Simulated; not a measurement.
Theory: DFT PBE, scalar-relativistic, plane waves, PAW. Settings: cutoff 420 eV, Γ-centred meshes spaced at most about 0.3 Å⁻¹, and about 0.25 Å⁻¹ or finer for metals (2π included), Gaussian smearing. No spin polarisation in the final relaxations.

Temperature and zero-point effects are left out.

Two relaxed structures of Sn3Ge:

A.

```yaml
crystal:
  lattice:
    - [0.00000, 3.70561, 3.70561]
    - [3.70561, 0.00000, 3.70561]
    - [3.70561, 3.70561, 0.00000]
  atoms:
    - { symbol: Sn, position: [0.25000, 0.25000, 0.25000] }
    - { symbol: Sn, position: [0.75000, 0.75000, 0.75000] }
    - { symbol: Sn, position: [0.50000, 0.50000, 0.50000] }
    - { symbol: Ge, position: [0.00000, 0.00000, 0.00000] }
```

B.

```yaml
crystal:
  lattice:
    - [-3.00391, 3.00391, 3.00391]
    - [3.00391, -3.00391, 3.00391]
    - [3.00391, 3.00391, -3.00391]
  atoms:
    - { symbol: Sn, position: [0.00000, 0.50000, 0.50000] }
    - { symbol: Sn, position: [0.50000, 0.00000, 0.50000] }
    - { symbol: Sn, position: [0.50000, 0.50000, 0.00000] }
    - { symbol: Ge, position: [0.00000, 0.00000, 0.00000] }
```

Question: Which form is favoured at zero pressure, and by what margin per atom?

Answer: B is lower, by 15 meV/atom. A has the BiF3 (D0_3) type, space group Fm-3m (No. 225), 25.4 Å³/atom and no gap on its mesh; B has space group Im-3m (No. 229), 27.1 Å³/atom and no gap. Counting Sn atoms around Ge (those within 1.25 times the shortest such distance or 1.15 times the sum of covalent radii; a plus sign parts nearer from farther groups; the shortest distance is added where it is long for a bond), A has Ge 8+6 from 3.2 Å and B has Ge 6. The lower one is the more open, so pressure narrows the difference. Even the lower one lies +0.15 eV/atom against the reference forms of the elements (uncorrected), so neither is stable at this level. Origin: A is a Materials Project cell, relaxed; B was invented.

Cells relaxed within their symmetry can be saddle points.

Of two of the runs behind this (PBE cell relaxation; inputs of 4 atoms), the shorter needed 44 s of wall time and the longer 65 s, on one thread of Intel Xeon Platinum 8259CL (Skylake/Cascade Lake). Launch command: `dft run input.yaml --threads 1 --pin off --max-ram 2560MiB --backend cpu --events-out ev --progress --plain --runs-dir out`. The hosts were shared, so the times are rough. The program was a development build.
